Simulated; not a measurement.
# ScCoSi (Pnma): the equilibrium volume, part 2 of 2

At what volume is ScCoSi (Pnma) free of pressure?

DFT PBE, scalar-relativistic, plane waves, PAW. Earlier steps stand in the parts before.

## (3) Relaxing cell and atoms

Input file input.yaml:

```yaml
crystal:
  lattice:
    - [6.4672230424, 0.0, 0.0]
    - [0.0, 3.9637354091, 0.0]
    - [0.0, 0.0, 6.8328857959]
  atoms:
    - { symbol: Co, position: [0.1524064266, 0.25, 0.0650031243] }
    - { symbol: Co, position: [0.6524064266, 0.25, 0.4349968757] }
    - { symbol: Co, position: [0.8475935734, 0.75, 0.9349968757] }
    - { symbol: Co, position: [0.3475935734, 0.75, 0.5650031243] }
    - { symbol: Sc, position: [0.9925462395, 0.25, 0.692950213] }
    - { symbol: Sc, position: [0.4925462395, 0.25, 0.807049787] }
    - { symbol: Sc, position: [0.0074537605, 0.75, 0.307049787] }
    - { symbol: Sc, position: [0.5074537605, 0.75, 0.192950213] }
    - { symbol: Si, position: [0.2994637878, 0.25, 0.3966945431] }
    - { symbol: Si, position: [0.7994637878, 0.25, 0.1033054569] }
    - { symbol: Si, position: [0.7005362122, 0.75, 0.6033054569] }
    - { symbol: Si, position: [0.2005362122, 0.75, 0.8966945431] }
basis:
  ecutwfc: 420
kpoints:
  mp_grid: { grid: [6, 8, 6] }
hamiltonian:
  xc: pbe
scf:
  occupations: { method: gaussian, width: 0.05 }
output:
  forces: true
  stress: true
  eigenvalues: true
relax:
  adjacent_minimum: "off"
  f_tol: 0.01
  max_steps: 50
  cell: { stress_tol: 0.1 }
```

On the command line:

```console
> dft run input.yaml --threads 8 --pin off --max-ram 14336MiB --backend cpu --events-out ev --progress --plain --runs-dir out
```

What it wrote:

```text
Warning: RAYON_NUM_THREADS=8 ignored (pool sized by the plan → 8); use --threads N
Engine: dft, aarch64-unknown-linux-gnu
Pseudopotentials: kind: paw
Pseudopotential: Co, paw, valence charge 17, recommended cutoff 420 eV (normal), Co.paw
Pseudopotential: Sc, paw, valence charge 11, recommended cutoff 420 eV (normal), Sc.paw
Pseudopotential: Si, paw, valence charge 4, recommended cutoff 420 eV (normal), Si.paw
Functional definition: PBE
  parameter kappa = 0.804
  parameter beta = 0.06672455060314922
  exchange = pbe_x(kappa = kappa, mu = beta*pi^2/3)
  correlation = pbe_c(beta = beta)
Crystal: 12 atoms, lattice volume = 175.157 Å³
Basis set: ecut = 420 eV, 3427 PW (Γ), exchange–correlation on 90×54×96 points (8 copies of the dense FFT grid, shifted against one another)
Bands: 77, of which v1, the nominal top of the filled ones, is band 64 counted from 1 (63 counted from 0)
Symmetry: 8 space group operations
Space group: Pnma (ITA 62), of the structure as read, at distance tolerance 5.6e-5 Å
k-points: 80 of 288
Non-local potential: Co, projectors of the file, l = 0: 3, l = 1: 2, l = 2: 3, l = 3: 1
Non-local potential: Sc, projectors of the file, l = 0: 3, l = 1: 2, l = 2: 3, l = 3: 1
Non-local potential: Si, projectors of the file, l = 0: 2, l = 1: 2, l = 2: 2
PAW form: soft (Blöchl's): semilocal exchange-correlation on the pseudo side does not see the compensation charge
PAW one-centre angular grid: Co, 590 points (default); XC on 64 Gauss nodes
PAW one-centre angular grid: Sc, 590 points (default); XC on 64 Gauss nodes
PAW one-centre angular grid: Si, 110 points (default); XC on 64 Gauss nodes
Initial density: superposition of atomic densities (neutral atoms: chi_scale 0, normalization atom), corrected by the library's trained network
Initial wavefunctions: pseudopotential atomic-orbital guess
Functional: x = pbe(κ = 0.804, μ = 0.2195149727645171), c = pbe(β = 0.06672455060314922)
SCF iter   1: F=—  HF=-31601.164224 eV  |F-HF|=—  |Δ(HF+E_count)|=         —  Δρ=4.73e-3  dr2=2.44e-2  ethr=1.77e-3  ⟨swp⟩=6.2  Hψ=22384  notcnv=0  defer=20
preconditioner: auto → Kerker (q_TF=auto, 2.589 Å⁻¹)  [metal: Δε(μ)=0.002 eV  Ē_g=4.575 eV  σ=0.050 eV  W_gap=0.02  n_scr=46 (ndim 8)  ℏωp=22.4 eV  f_vac=0.000  D(μ)=5.41/eV (n_scr^D=38)]
SCF iter   2: F=—  HF=-31601.165738 eV  |F-HF|=—  |Δ(HF+E_count)|=   1.51e-3  Δρ=2.05e-3  dr2=3.87e-3  ethr=1.91e-5  ⟨swp⟩=2.0  Hψ=9670  notcnv=0  defer=70
SCF iter   3: F=—  HF=-31601.165467 eV  |F-HF|=—  |Δ(HF+E_count)|=   2.71e-4  Δρ=7.59e-4  dr2=7.51e-4  ethr=3.02e-6  ⟨swp⟩=2.2  Hψ=6797  notcnv=0  defer=70
SCF iter   4: F=—  HF=-31601.165449 eV  |F-HF|=—  |Δ(HF+E_count)|=   1.78e-5  Δρ=2.28e-4  dr2=1.02e-4  ethr=5.86e-7  ⟨swp⟩=2.2  Hψ=8197  notcnv=0  defer=70
SCF iter   5: F=—  HF=-31601.165443 eV  |F-HF|=—  |Δ(HF+E_count)|=   6.52e-6  Δρ=9.29e-5  dr2=1.43e-5  ethr=7.98e-8  ⟨swp⟩=2.2  Hψ=7826  notcnv=0  defer=70
SCF iter   6: F=—  HF=-31601.165418 eV  |F-HF|=—  |Δ(HF+E_count)|=   2.50e-5  Δρ=2.21e-5  dr2=7.94e-7  ethr=1.12e-8  ⟨swp⟩=1.4  Hψ=5986  notcnv=0  defer=70
SCF iter   7: F=-31601.165418 eV  HF=-31601.165418 eV  |F-HF|=6.33e-9  |Δ(HF+E_count)|=   2.06e-8  Δρ=4.24e-6  dr2=2.95e-8  ethr=7.81e-11  ⟨swp⟩=8.3  Hψ=26578  notcnv=0
SCF 1 converged in 7 iterations: F = -31601.165418 eV  dr2 = 2.95e-8
relax step   1: F+E_penalty+E_count = -31601.16541784 eV  Δ(F+E_penalty+E_count) = +0.000e0 eV  max|allowed force component| = 4.015e-1 eV/Å  Δτ_max = 0.0000 Å  P = +0.713 GPa  Ω = 175.157 Å³  (7 SCF iters, dr2 threshold 1.00e-7 eV, accepted)
Crystal: 12 atoms, lattice volume = 174.401 Å³
Basis set: ecut = 420 eV, 3419 PW (Γ), exchange–correlation on 90×54×96 points (8 copies of the dense FFT grid, shifted against one another)
Initial density: handed on by an earlier stage of this run
Initial wavefunctions: those handed on with the density
iter 1 solved again at ethr=6.91e-5 eV; its pass at ethr=3.10e-3 eV (dr2=8.85e-2 eV) is discarded
SCF iter   1: F=—  HF=-31601.211436 eV  |F-HF|=—  |Δ(HF+E_count)|=         —  Δρ=7.61e-3  dr2=8.96e-2  ethr=6.91e-5  ⟨swp⟩=1.7  Hψ=28081  notcnv=0
preconditioner: auto → Kerker (q_TF=auto, 2.591 Å⁻¹)  [metal: Δε(μ)=0.029 eV  Ē_g=4.566 eV  σ=0.050 eV  W_gap=0.32  n_scr=46 (ndim 8)  ℏωp=22.5 eV  f_vac=0.000  D(μ)=5.23/eV (n_scr^D=38)]
SCF iter   2: F=—  HF=-31601.206192 eV  |F-HF|=—  |Δ(HF+E_count)|=   5.24e-3  Δρ=2.69e-3  dr2=1.49e-2  ethr=6.91e-5  ⟨swp⟩=1.6  Hψ=6234  notcnv=0
SCF iter   3: F=—  HF=-31601.204749 eV  |F-HF|=—  |Δ(HF+E_count)|=   1.44e-3  Δρ=7.85e-4  dr2=1.49e-3  ethr=1.16e-5  ⟨swp⟩=1.1  Hψ=6168  notcnv=0
SCF iter   4: F=—  HF=-31601.204651 eV  |F-HF|=—  |Δ(HF+E_count)|=   9.78e-5  Δρ=3.55e-4  dr2=1.57e-4  ethr=1.16e-6  ⟨swp⟩=2.3  Hψ=7933  notcnv=0
SCF iter   5: F=—  HF=-31601.204609 eV  |F-HF|=—  |Δ(HF+E_count)|=   4.22e-5  Δρ=6.25e-5  dr2=5.97e-6  ethr=1.22e-7  ⟨swp⟩=2.5  Hψ=8624  notcnv=0
SCF iter   6: F=-31601.204608 eV  HF=-31601.204608 eV  |F-HF|=4.30e-7  |Δ(HF+E_count)|=   1.02e-6  Δρ=2.48e-5  dr2=1.11e-6  ethr=9.37e-10  ⟨swp⟩=6.4  Hψ=27165  notcnv=0
SCF 2 converged in 6 iterations: F = -31601.204608 eV  dr2 = 1.11e-6
relax step   2: F+E_penalty+E_count = -31601.20460765 eV  Δ(F+E_penalty+E_count) = -3.919e-2 eV  max|allowed force component| = 1.275e-1 eV/Å  Δτ_max = 0.0430 Å  P = +1.105 GPa  Ω = 174.401 Å³  energy of the carried Pulay correction = +3.080e-4 eV  (6 SCF iters, dr2 threshold 1.20e-6 eV, accepted)
Crystal: 12 atoms, lattice volume = 175.537 Å³
Basis set: ecut = 420 eV, 3447 PW (Γ), exchange–correlation on 90×54×96 points (8 copies of the dense FFT grid, shifted against one another)
iter 1 solved again at ethr=1.96e-6 eV; its pass at ethr=3.10e-3 eV (dr2=2.51e-3 eV) is discarded
SCF iter   1: F=—  HF=-31601.217957 eV  |F-HF|=—  |Δ(HF+E_count)|=         —  Δρ=1.58e-3  dr2=2.75e-3  ethr=1.96e-6  ⟨swp⟩=1.8  Hψ=28074  notcnv=0
preconditioner: auto → Kerker (q_TF=auto, 2.588 Å⁻¹)  [metal: Δε(μ)=0.027 eV  Ē_g=4.554 eV  σ=0.050 eV  W_gap=0.29  n_scr=46 (ndim 8)  ℏωp=22.4 eV  f_vac=0.000  D(μ)=5.21/eV (n_scr^D=38)]
SCF iter   2: F=—  HF=-31601.217660 eV  |F-HF|=—  |Δ(HF+E_count)|=   2.96e-4  Δρ=6.72e-4  dr2=5.29e-4  ethr=1.96e-6  ⟨swp⟩=1.1  Hψ=6165  notcnv=0
SCF iter   3: F=—  HF=-31601.217515 eV  |F-HF|=—  |Δ(HF+E_count)|=   1.45e-4  Δρ=1.81e-4  dr2=5.34e-5  ethr=4.13e-7  ⟨swp⟩=2.2  Hψ=8673  notcnv=0
SCF iter   4: F=—  HF=-31601.217508 eV  |F-HF|=—  |Δ(HF+E_count)|=   7.87e-6  Δρ=8.77e-5  dr2=1.29e-5  ethr=4.17e-8  ⟨swp⟩=2.0  Hψ=8559  notcnv=0
iter 5 did not close the SCF: its close was put off for the readings that it lacked (scf_convergence_deferred on its scf_iter line)
SCF iter   5: F=-31601.217506 eV  HF=-31601.217507 eV  |F-HF|=2.48e-7  |Δ(HF+E_count)|=   1.05e-6  Δρ=1.91e-5  dr2=5.33e-7  ethr=1.00e-8  ⟨swp⟩=2.3  Hψ=8097  notcnv=0
SCF iter   6: F=-31601.217506 eV  HF=-31601.217506 eV  |F-HF|=9.01e-8  |Δ(HF+E_count)|=   6.82e-8  Δρ=9.63e-6  dr2=1.14e-7  ethr=4.16e-10  ⟨swp⟩=2.1  Hψ=21210  notcnv=0
SCF 3 converged in 6 iterations: F = -31601.217506 eV  dr2 = 1.14e-7
relax step   3: F+E_penalty+E_count = -31601.21750635 eV  Δ(F+E_penalty+E_count) = -1.290e-2 eV  max|allowed force component| = 6.395e-2 eV/Å  Δτ_max = 0.0120 Å  P = +0.051 GPa  Ω = 175.537 Å³  energy of the carried Pulay correction = -1.544e-4 eV  (6 SCF iters, dr2 threshold 1.20e-6 eV, accepted)
[... 11 lines left out ...]
relax step   4: F+E_penalty+E_count = -31601.21942750 eV  Δ(F+E_penalty+E_count) = -1.921e-3 eV  max|allowed force component| = 3.171e-2 eV/Å  Δτ_max = 0.0102 Å  P = +0.133 GPa  Ω = 175.316 Å³  energy of the carried Pulay correction = -6.484e-5 eV  (6 SCF iters, dr2 threshold 3.61e-7 eV, accepted)
[... 10 lines left out ...]
relax step   5: F+E_penalty+E_count = -31601.22031004 eV  Δ(F+E_penalty+E_count) = -8.825e-4 eV  max|allowed force component| = 1.513e-2 eV/Å  Δτ_max = 0.0039 Å  P = -0.016 GPa  Ω = 175.537 Å³  energy of the carried Pulay correction = -1.546e-4 eV  (6 SCF iters, dr2 threshold 5.63e-7 eV, accepted)
[... 11 lines left out ...]
relax step   6: F+E_penalty+E_count = -31601.22050253 eV  Δ(F+E_penalty+E_count) = -1.925e-4 eV  max|allowed force component| = 1.791e-3 eV/Å  Δτ_max = 0.0025 Å  P = +0.011 GPa  Ω = 175.492 Å³  energy of the carried Pulay correction = -1.361e-4 eV  (6 SCF iters, dr2 threshold 1.43e-8 eV, accepted)
Initial wavefunctions: pseudopotential atomic-orbital guess (no wavefunctions were taken with the density)
iter 1 solved again at ethr=5.34e-6 eV; its pass at ethr=3.10e-3 eV (dr2=6.84e-3 eV) is discarded
SCF iter   1: F=—  HF=-31601.220632 eV  |F-HF|=—  |Δ(HF+E_count)|=         —  Δρ=1.11e-4  dr2=5.68e-7  ethr=5.34e-6  ⟨swp⟩=2.5  Hψ=33366  notcnv=0
eigensolver tolerance schedule: the retry pair's looser diagonalisation over-reported the residual by 12037.24 of it (diagonalisation noise at an unbounded share of the residual, at the tolerance the schedule requests for it); recorded, not acted on — ethr = c·dr2/N_el stays at c = 1.0e-1
preconditioner: auto → Kerker (q_TF=auto, 2.589 Å⁻¹)  [metal: Δε(μ)=0.007 eV  Ē_g=4.558 eV  σ=0.050 eV  W_gap=0.07  n_scr=46 (ndim 8)  ℏωp=22.4 eV  f_vac=0.000  D(μ)=5.67/eV (n_scr^D=38)]
SCF iter   2: F=—  HF=-31601.220675 eV  |F-HF|=—  |Δ(HF+E_count)|=   4.34e-5  Δρ=5.62e-5  dr2=1.41e-7  ethr=4.44e-10  ⟨swp⟩=3.1  Hψ=14867  notcnv=0
SCF iter   3: F=—  HF=-31601.220693 eV  |F-HF|=—  |Δ(HF+E_count)|=   1.75e-5  Δρ=4.28e-6  dr2=1.23e-8  ethr=1.10e-10  ⟨swp⟩=2.3  Hψ=9175  notcnv=0
iter 4 did not close the SCF: its close was put off for the readings that it lacked (scf_convergence_deferred on its scf_iter line)
SCF iter   4: F=-31601.220693 eV  HF=-31601.220693 eV  |F-HF|=1.42e-10  |Δ(HF+E_count)|=   3.94e-8  Δρ=5.57e-7  dr2=2.47e-10  ethr=9.57e-12  ⟨swp⟩=2.4  Hψ=7775  notcnv=0
iter 5 did not close the SCF: its close was put off for the readings that it lacked (scf_convergence_deferred on its scf_iter line)
SCF iter   5: F=-31601.220693 eV  HF=-31601.220693 eV  |F-HF|=2.55e-10  |Δ(HF+E_count)|=  3.27e-11  Δρ=3.32e-7  dr2=8.96e-11  ethr=1.00e-12  ⟨swp⟩=1.0  Hψ=6162  notcnv=0
SCF iter   6: F=-31601.220693 eV  HF=-31601.220693 eV  |F-HF|=2.55e-11  |Δ(HF+E_count)|=  2.69e-10  Δρ=1.57e-7  dr2=3.08e-11  ethr=1.00e-12  ⟨swp⟩=2.3  Hψ=18196  notcnv=0
SCF 7 converged in 6 iterations: F = -31601.220693 eV  dr2 = 3.08e-11
relax step   7: F+E_penalty+E_count = -31601.22069262 eV  Δ(F+E_penalty+E_count) = -1.901e-4 eV  max|allowed force component| = 1.798e-3 eV/Å  Δτ_max = 0.0000 Å  P = +0.012 GPa  Ω = 175.492 Å³  stress off target by 1.59e-2 GPa  SCF on the basis re-selected at this cell (its energy is not comparable with the rows above)  (6 SCF iters)
basis re-selected at this cell: Δ(F+E_penalty+E_count) = -1.901e-4 eV, ΔP = +0.001 GPa vs the last step (what re-selecting the basis moved, of the pressure what is left beyond the Pulay correction that the steps carried, after the strain that the cell walked since its last selection, with what the two solves' SCF thresholds leave and, on support functions, any second-order correction that the steps lacked; it is no measure of the basis error at this ecutwfc). This SCF's stress stands 1.59e-2 GPa from its target on what of the cell is left free (relax.cell.stress_tol is 1.00e-1 GPa) and its largest allowed force component is 1.80e-3 eV/Å (relax.f_tol is 1.00e-2 eV/Å): within both
SCF converged after 6 iterations
Free energy (F): -31601.220693 eV
Harris-Foulkes:  -31601.220693 eV  (|F-HF|=2.55e-11)
Internal energy: -31601.213606 eV  (E = F + TS)
E sigma→0 (E₀):  -31601.217149 eV
Entropy (-TS):   -0.007086 eV (-0.591 meV/atom)
Fermi energy:    13.200396 eV
--- Per-component energies (eV) ---
  E_band       = -1705.329928
  E_kinetic    = 3048.967505
  E_local      = -18416.073296  (includes V_loc(G=0)·N_el)
  E_nonlocal   = 2241.896548
  E_hartree    = 7696.340548
  E_xc         = -1287.896244
  E_vxc        = -1543.006241  (∫ρ·V_xc dr)
  E_paw        = -11933.177489  (= ΣΔE_a)
  E_vpaw       = -2429.795108  (= ΣTr[D̂ρ^β])
  E_aug_tail   = 0.000445  (compensation charges beyond the density's cutoff)
  E_ewald      = -12951.271624
  E_smearing   = -0.007086  (= −TS)
  E_closure    = 0.000000  (closes the sum)
  Σ components = -31601.220693   (vs F -31601.220693, Δ=0.00e0)
--- Forces (eV/Å), atoms counted from 1 ---
  atom   1  Co     0.00034915     0.00000000    -0.00179825
  atom   2  Co     0.00034915     0.00000000     0.00179825
  atom   3  Co    -0.00034915    -0.00000000     0.00179825
  atom   4  Co    -0.00034915     0.00000000    -0.00179825
  atom   5  Sc     0.00086632     0.00000000     0.00098221
  atom   6  Sc     0.00086632     0.00000000    -0.00098221
  atom   7  Sc    -0.00086632     0.00000000    -0.00098221
  atom   8  Sc    -0.00086632     0.00000000     0.00098221
  atom   9  Si    -0.00041768     0.00000000     0.00100674
  atom  10  Si    -0.00041768     0.00000000    -0.00100674
  atom  11  Si     0.00041768     0.00000000    -0.00100674
  atom  12  Si     0.00041768    -0.00000000     0.00100674
  max |Σ_I F_I| component: 8.67e-19 eV/Å
--- Stress (GPa, compression-positive) ---
        0.009735       0.000000       0.000000
        0.000000       0.009520       0.000000
        0.000000       0.000000       0.015855
  P = ⅓ Tr σ = 0.0117 GPa (0.117 kbar)
--- Band table (eV; the first three rows and the last of 80) ---
  k-point 0: bands = ["-81.5044", "-81.5044", "-81.5023", "-81.5023", "-44.8970", "-44.8967", "-44.8880", "-44.8879", "-44.7892", "-44.7891", "-44.7758", "-44.7758", "-44.7159", "-44.7156", "-44.7122", "-44.7117", "-35.8587", "-35.8408", "-35.8400", "-35.8233", "-14.6333", "-14.6075", "-14.5860", "-14.5733", "-14.5289", "-14.5044", "-14.4737", "-14.4646", "-14.4601", "-14.4492", "-14.4292", "-14.4095", "2.9398", "4.9257", "5.2660", "5.3541", "8.3715", "8.3941", "9.2263", "9.5158", "9.6140", "9.9349", "10.2623", "10.2653", "10.2858", "10.5359", "10.6993", "10.9308", "11.1523", "11.2510", "11.3386", "11.4209", "11.6388", "11.7461", "11.8143", "11.8588", "11.8921", "12.1411", "12.2365", "12.2404", "12.6152", "12.8852", "12.9118", "13.2824", "13.3728", "13.9896", "14.1098", "14.2934", "14.6413", "15.0622", "15.2320", "15.3579", "15.3781", "15.5784", "15.6229", "16.2196", "16.3777"]
  k-point 1: bands = ["-81.5045", "-81.5044", "-81.5023", "-81.5023", "-44.8969", "-44.8967", "-44.8880", "-44.8879", "-44.7892", "-44.7891", "-44.7758", "-44.7758", "-44.7159", "-44.7156", "-44.7122", "-44.7117", "-35.8580", "-35.8448", "-35.8361", "-35.8239", "-14.6315", "-14.6085", "-14.5846", "-14.5727", "-14.5277", "-14.5070", "-14.4712", "-14.4660", "-14.4616", "-14.4504", "-14.4280", "-14.4108", "3.0222", "4.6000", "5.3802", "5.4495", "8.1494", "8.8397", "9.2579", "9.2861", "9.6706", "9.9473", "10.2263", "10.2439", "10.2965", "10.5387", "10.6822", "11.0215", "11.0893", "11.2217", "11.3237", "11.4382", "11.6238", "11.6958", "11.8272", "11.8708", "12.1107", "12.1488", "12.2361", "12.2423", "12.6530", "12.7216", "12.9028", "13.3608", "13.4184", "13.8838", "14.0295", "14.2764", "14.4614", "15.0001", "15.1274", "15.3303", "15.3928", "15.6638", "15.7249", "16.1726", "16.1975"]
  k-point 2: bands = ["-81.5044", "-81.5044", "-81.5023", "-81.5023", "-44.8969", "-44.8968", "-44.8880", "-44.8879", "-44.7892", "-44.7892", "-44.7758", "-44.7758", "-44.7158", "-44.7156", "-44.7121", "-44.7118", "-35.8560", "-35.8491", "-35.8321", "-35.8257", "-14.6264", "-14.6127", "-14.5802", "-14.5724", "-14.5242", "-14.5127", "-14.4684", "-14.4654", "-14.4653", "-14.4539", "-14.4244", "-14.4143", "3.2621", "4.1060", "5.4497", "5.5594", "8.1985", "8.8906", "9.2514", "9.5080", "9.6077", "9.9871", "10.1411", "10.1435", "10.3819", "10.5624", "10.6136", "10.9164", "11.2017", "11.2205", "11.2832", "11.4911", "11.5630", "11.6373", "11.8683", "11.9924", "12.0856", "12.2113", "12.2556", "12.4910", "12.5220", "12.7361", "12.8741", "13.3024", "13.5574", "13.8381", "13.8414", "14.1116", "14.1177", "14.7849", "14.9452", "15.2803", "15.6109", "15.7840", "15.8350", "15.9935", "16.0907"]
  k-point 79: bands = ["-81.5033", "-81.5033", "-81.5033", "-81.5033", "-44.8927", "-44.8927", "-44.8927", "-44.8927", "-44.7830", "-44.7830", "-44.7830", "-44.7830", "-44.7135", "-44.7135", "-44.7135", "-44.7135", "-35.8390", "-35.8390", "-35.8390", "-35.8390", "-14.5818", "-14.5818", "-14.5818", "-14.5818", "-14.5168", "-14.5168", "-14.5168", "-14.5168", "-14.4608", "-14.4608", "-14.4608", "-14.4608", "5.2476", "5.2476", "5.2476", "5.2476", "8.2169", "8.2169", "8.2169", "8.2169", "10.2914", "10.2914", "10.2914", "10.2914", "10.7261", "10.7261", "10.7261", "10.7261", "11.3800", "11.3800", "11.3800", "11.3800", "11.6313", "11.6313", "11.6313", "11.6313", "11.8862", "11.8862", "11.8862", "11.8862", "12.6394", "12.6394", "12.6394", "12.6394", "13.5673", "13.5673", "13.5673", "13.5673", "14.3720", "14.3720", "14.3720", "14.3720", "15.8569", "15.8569", "15.8569", "15.8569", "16.4544"]
--- Relaxed structure (6 steps of the walk, 6 accepted, 1 SCFs on fresh bases) ---
  F+E_penalty+E_count = -31601.22069262 eV   max|allowed force component| = 1.798e-3 eV/Å   (the final SCF, on the basis selected at the relaxed cell)
  cell:  # Å, volume = 175.4916 Å³
    - [6.436333999139452, 0.0, 0.0]
    - [0.0, 3.98381212123255, 0.0]
    - [0.0, 0.0, 6.844139161116869]
  atoms:
    - { symbol: Co, position: [0.152078358585742, 0.25, 0.06173608671502619] }
    - { symbol: Co, position: [0.652078358585742, 0.25, 0.4382639132849739] }
    - { symbol: Co, position: [0.8479216414142581, 0.75, 0.9382639132849739] }
    - { symbol: Co, position: [0.3479216414142581, 0.75, 0.5617360867150263] }
    - { symbol: Sc, position: [0.9933559833391411, 0.25, 0.6939778694538946] }
    - { symbol: Sc, position: [0.49335598333914144, 0.25, 0.8060221305461055] }
    - { symbol: Sc, position: [0.006644016660858724, 0.75, 0.3060221305461056] }
    - { symbol: Sc, position: [0.5066440166608587, 0.75, 0.19397786945389445] }
    - { symbol: Si, position: [0.29397195884987615, 0.25, 0.3904069261858891] }
    - { symbol: Si, position: [0.7939719588498763, 0.25, 0.10959307381411096] }
    - { symbol: Si, position: [0.7060280411501239, 0.75, 0.609593073814111] }
    - { symbol: Si, position: [0.20602804115012388, 0.75, 0.8904069261858892] }
```

Wall time 71 s (8 threads of Arm Neoverse V2, shared host); peak memory 1.5 GiB.

How the relaxation went:

```csv
step,energy from step 1 (meV/atom),largest force component (eV/Å),pressure (GPa),volume (Å³/atom)
1,0.0,0.401,0.71,14.596
2,-3.3,0.128,1.10,14.533
3,-4.3,0.064,0.05,14.628
4,-4.5,0.032,0.13,14.610
5,-4.6,0.015,-0.02,14.628
6,-4.6,0.002,0.01,14.624
7,-4.6,0.002,0.01,14.624
```

Step 1 is the start. Step 7 repeats the geometry before it on a plane-wave basis chosen anew for the final cell, which leaves the energy as it was. The run keeps the 8 symmetry operations that it found, so it can't reach a distortion that breaks them.

Read off: volume 14.624 Å³/atom, pressure 0.01 GPa, a metal on this mesh.

## (4) Outcome

This closing draws on all 2 parts.

| quantity | value |
| --- | --- |
| volume | 14.624 Å³/atom |
| pressure | 0.01 GPa |
| conventional cell | a = 6.436 Å, b = 3.984 Å, c = 6.844 Å, α = 90.00°, β = 90.00°, γ = 90.00° |
| gap on the mesh | none (metal) |

In words: The volume stayed near 14.62 Å³/atom, where the pressure is zero within 0.01 GPa. Spin polarisation wasn't allowed in this run.
